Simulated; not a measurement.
# Relaxation of Al$_{16}$As$_{15}$Se

Level of theory: DFT PBE, scalar-relativistic, plane waves, PAW. Run with 420 eV cutoff, 2×2×2 k-mesh, shifted by half a step, Gaussian smearing of 0.01 eV, collinear spin.

What was changed: Se on a As site (Wyckoff letter c), charge +0, atoms relaxed at the host's cell.

In a supercell of 32 atoms the defect feels its periodic images, and the cell reads as a metal on the mesh, so a level in the gap can't be told from a carrier in the bands.

Command:

```bash
dft run input.yaml --threads 4 --pin off --max-ram 10240MiB --backend cpu --events-out ev --progress --plain --runs-dir out
```

Input:

```yaml
crystal:
  lattice:
    - [-5.7279123196, 5.7279123196, -5.7279123196]
    - [-5.7279123196, -5.7279123196, 5.7279123196]
    - [5.7279123196, 5.7279123196, 5.7279123196]
  atoms:
    - { symbol: Al, position: [0.7382608758, 0.7459510148, 0.4976756478], spin: 0.2 }
    - { symbol: Al, position: [0.5, 0.0, 0.5] }
    - { symbol: Al, position: [0.5, 0.75, 0.75] }
    - { symbol: Al, position: [0.25, 0.25, 0.5] }
    - { symbol: Al, position: [0.260514928, 0.0074017225, 0.7462232139], spin: 0.2 }
    - { symbol: Al, position: [0.25, 0.75, 0.0] }
    - { symbol: Al, position: [0.0, 0.5, 0.5] }
    - { symbol: Al, position: [0.0012135016, 0.2482509792, 0.7472049583], spin: 0.2 }
    - { symbol: Al, position: [0.0015526929, 0.0014376093, 0.0045645879], spin: 0.2 }
    - { symbol: Al, position: [0.0, 0.75, 0.25] }
    - { symbol: Al, position: [0.75, 0.5, 0.75] }
    - { symbol: Al, position: [0.75, 0.25, 0.0] }
    - { symbol: Al, position: [0.75, 0.0, 0.25] }
    - { symbol: Al, position: [0.5, 0.5, 0.0] }
    - { symbol: Al, position: [0.5, 0.25, 0.25] }
    - { symbol: Al, position: [0.25, 0.5, 0.25] }
    - { symbol: Se, position: [-0.002367709, -0.0054267486, 0.7467408544], spin: 0.2 }
    - { symbol: As, position: [0.75, 0.25, 0.75] }
    - { symbol: As, position: [0.75, 0.0, 0.0] }
    - { symbol: As, position: [0.5, 0.5, 0.75] }
    - { symbol: As, position: [0.5, 0.25, 0.0] }
    - { symbol: As, position: [0.5, 0.0, 0.25] }
    - { symbol: As, position: [0.25, 0.75, 0.75] }
    - { symbol: As, position: [0.25, 0.5, 0.0] }
    - { symbol: As, position: [0.25, 0.25, 0.25] }
    - { symbol: As, position: [0.25, 0.0, 0.5] }
    - { symbol: As, position: [0.0, 0.75, 0.0] }
    - { symbol: As, position: [0.0, 0.5, 0.25] }
    - { symbol: As, position: [0.0, 0.25, 0.5] }
    - { symbol: As, position: [0.75, 0.75, 0.25] }
    - { symbol: As, position: [0.75, 0.5, 0.5] }
    - { symbol: As, position: [0.5, 0.75, 0.5] }
  host:
    lattice:
      - [0.0, 2.8639561598, 2.8639561598]
      - [2.8639561598, 0.0, 2.8639561598]
      - [2.8639561598, 2.8639561598, 0.0]
    atoms:
      - { symbol: Al, position: [0.0, 0.0, 0.0] }
      - { symbol: As, position: [0.75, 0.75, 0.75] }
basis:
  ecutwfc: 420
  xc_grid: 2
kpoints:
  mp_grid: { grid: [2, 2, 2], shift: [0.5, 0.5, 0.5] }
hamiltonian:
  xc: pbe
scf:
  occupations: { method: gaussian, width: 0.01 }
output:
  forces: true
  stress: false
  eigenvalues: true
  populations: true
  charged_corrections:
    defect_position: [0.0, 0.0, 0.75]
    epsilon: [[11.5641, 0.0, 0.0], [0.0, 11.5641, 0.0], [0.0, 0.0, 11.5641]]
  write_density: true
  write_potential: true
  elf: true
  volumetric_format: npy
magnetization:
  spin_polarized: true
relax:
  adjacent_minimum: "off"
  f_tol: 0.025
  max_steps: 45
```

F is the free energy.

Steps:

| step | F − F(1) (eV) | largest force component (eV/Å) |
| --- | --- | --- |
| 1 | 0.0000 | 0.892 |
| 2 | -0.1318 | 0.129 |
| 3 | -0.1396 | 0.007 |
| 4 | -0.1396 | 0.007 |

Relaxed structure:

```yaml
crystal:
  lattice:
    - [-5.72791, 5.72791, -5.72791]
    - [-5.72791, -5.72791, 5.72791]
    - [5.72791, 5.72791, 5.72791]
  atoms:
    - { symbol: Al, position: [0.74038, 0.74040, 0.49029] }
    - { symbol: Al, position: [0.49950, 0.99997, 0.49933] }
    - { symbol: Al, position: [0.49943, 0.74933, 0.74968] }
    - { symbol: Al, position: [0.25033, 0.25033, 0.49968] }
    - { symbol: Al, position: [0.25968, 0.00002, 0.74980] }
    - { symbol: Al, position: [0.25037, 0.74988, 0.00026] }
    - { symbol: Al, position: [0.00004, 0.49950, 0.49932] }
    - { symbol: Al, position: [0.99999, 0.25945, 0.74978] }
    - { symbol: Al, position: [0.00002, 0.99999, 0.00938] }
    - { symbol: Al, position: [0.99990, 0.74930, 0.24927] }
    - { symbol: Al, position: [0.74956, 0.49940, 0.74965] }
    - { symbol: Al, position: [0.74987, 0.25042, 0.00029] }
    - { symbol: Al, position: [0.74952, 0.99995, 0.24911] }
    - { symbol: Al, position: [0.50058, 0.50055, 0.99989] }
    - { symbol: Al, position: [0.50038, 0.24976, 0.25023] }
    - { symbol: Al, position: [0.25007, 0.50053, 0.25025] }
    - { symbol: Se, position: [0.99999, 0.99990, 0.74979] }
    - { symbol: As, position: [0.74881, 0.24887, 0.74985] }
    - { symbol: As, position: [0.74872, 0.99990, 0.99851] }
    - { symbol: As, position: [0.49997, 0.49981, 0.74970] }
    - { symbol: As, position: [0.50002, 0.25121, 0.00106] }
    - { symbol: As, position: [0.49997, 0.99982, 0.24974] }
    - { symbol: As, position: [0.24890, 0.74879, 0.74982] }
    - { symbol: As, position: [0.25120, 0.50004, 0.00093] }
    - { symbol: As, position: [0.25120, 0.25121, 0.24988] }
    - { symbol: As, position: [0.24880, 0.99984, 0.49852] }
    - { symbol: As, position: [0.99994, 0.74877, 0.99872] }
    - { symbol: As, position: [0.00004, 0.49987, 0.24977] }
    - { symbol: As, position: [0.99991, 0.24885, 0.49856] }
    - { symbol: As, position: [0.75117, 0.75116, 0.24980] }
    - { symbol: As, position: [0.75104, 0.49977, 0.50069] }
    - { symbol: As, position: [0.49987, 0.75105, 0.50085] }
```

The run converged. Time: 3.5 min on 4 threads of Arm Neoverse V2 (shared host), peak memory 2.9 GiB.